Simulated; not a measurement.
EuAl2Ge2:

```
Eu Ge Al
1.0
     4.21400    0.00000    0.00000
    -2.10700    3.64943    0.00000
     0.00000    0.00000    7.32000
Eu Ge Al
1 2 2
Direct
  0.00000 0.00000 0.00000
  0.66667 0.33333 0.73160
  0.33333 0.66667 0.26840
  0.66667 0.33333 0.36170
  0.33333 0.66667 0.63830
```

| Item | Value |
| --- | --- |
| Program | unnamed code |
| Task | single point |
| Functional | PBEsol |
| Potentials or basis | built-in PAW |
| Cutoff | 420 eV (not typed: the program's choice for these potentials) |
| k mesh | 7 × 7 × 4 |
| Occupations | fermi-dirac, width 0.05 eV |
| Spin | collinear spin, ferromagnetic start |
| Starting moments | [7.0, 0.0, 0.0, 0.0, 0.0] μB |

On this cell: pressure -2.4 GPa; largest force 0.307 eV/Å; net moment 6.87 μB per cell; site moments Eu +6.72; Ge -0.03; Al -0.01 μB; band gap on the k mesh none (metal or under the smearing width).

The same run follows on a disturbed copy (atoms moved at random, drawn with an rms of 0.05 Å):

```
Eu Ge Al
1.0
     4.21400    0.00000    0.00000
    -2.10700    3.64943    0.00000
     0.00000    0.00000    7.32000
Eu Ge Al
1 2 2
Direct
  0.98973 0.99388 0.00143
  0.67037 0.33357 0.73127
  0.34311 0.66898 0.26652
  0.66872 0.33704 0.36421
  0.33372 0.66892 0.63531
```

Q: What does the disturbed cell give?

A: The energy (extrapolated to zero smearing) moves by -0.1 meV/atom; pressure -2.5 GPa; largest force 0.325 eV/Å; net moment 6.87 μB per cell; site moments Eu +6.71; Ge -0.03; Al -0.01 μB; band gap on the k mesh none (metal or under the smearing width).

Forces in eV/Å, atoms in the order of the input:
```
Eu   0.164  0.089 -0.069
Ge  -0.165  0.017  0.125
Ge  -0.320 -0.006 -0.054
Al   0.214 -0.050  0.228
Al   0.107 -0.050 -0.231
```

Stress tensor (GPa, compression positive):
```
-1.23 -0.09  0.00
-0.09 -1.24 -0.05
 0.00 -0.05 -4.89
```

Caveats: spin-orbit coupling is left out, which moves the levels of the heavy elements; without U or exact exchange the f levels are misplaced, which can close gaps and shift moments and volumes; the PAW data sets come from PBE, with cores solved anew for the run's functional, which leaves a small shift of forces and pressure.

Of two timed runs behind this (PBEsol single point; inputs of 5 atoms), the shorter took 22 s of wall time and the longer 94 s, on 2 threads of Intel Xeon Platinum 8375C (Ice Lake). Launch command: `dft run input.yaml --threads 2 --pin off --max-ram 5632MiB --backend cpu --events-out ev --progress --plain --runs-dir out`. The hosts were shared, so the times are rough. The program was a development build.
